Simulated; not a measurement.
ScGa3:

```
CELL_PARAMETERS angstrom
4.09500 0.00000 0.00000
0.00000 4.09500 0.00000
0.00000 0.00000 4.09500
ATOMIC_POSITIONS crystal
Ga 0.50000 0.50000 0.00000
Ga 0.50000 0.00000 0.50000
Ga 0.00000 0.50000 0.50000
Sc 0.00000 0.00000 0.00000
```

| Item | Value |
| --- | --- |
| Program | unnamed code |
| Task | single point |
| Functional | PBE |
| Potentials or basis | built-in PAW |
| Cutoff | 420 eV (not typed: the program's choice for these potentials) |
| k mesh | 7 × 7 × 7 |
| Occupations | fermi-dirac, width 0.05 eV |
| Spin | no spin polarisation |

On this cell: pressure 1.4 GPa; largest force zero by symmetry; band gap on the k mesh none (metal or under the smearing width).

The same run follows on a disturbed copy (atoms moved at random, drawn with an rms of 0.05 Å):

```
Ga Sc
1.0
     4.09500    0.00000    0.00000
     0.00000    4.09500    0.00000
     0.00000    0.00000    4.09500
Ga Sc
3 1
Direct
  0.49546 0.49556 0.99479
  0.50972 0.00018 0.50113
  0.00816 0.49737 0.50501
  0.99665 0.99769 0.00826
```

Question: What changes?

Answer: The energy (extrapolated to zero smearing) moves by +2.7 meV/atom; pressure 1.5 GPa; largest force 0.230 eV/Å; band gap on the k mesh none (metal or under the smearing width).

Forces in eV/Å, atoms in the order of the input:
```
Ga   0.081  0.061  0.107
Ga  -0.182 -0.050  0.057
Ga  -0.071  0.028 -0.016
Sc   0.172 -0.039 -0.148
```

Stress tensor (GPa, compression positive):
```
 1.52 -0.01 -0.02
-0.01  1.42  0.01
-0.02  0.01  1.56
```

Of two timed runs behind this (PBE single point; inputs of 4 atoms), the shorter took 4.2 s of wall time and the longer 59 s, on one thread of Intel Xeon at 2.3 GHz. Launch command: `dft run input.yaml --threads 1 --pin off --max-ram 3584MiB --backend cpu --events-out ev --progress --plain --runs-dir out`. The hosts were shared with other jobs. The program was a development build.
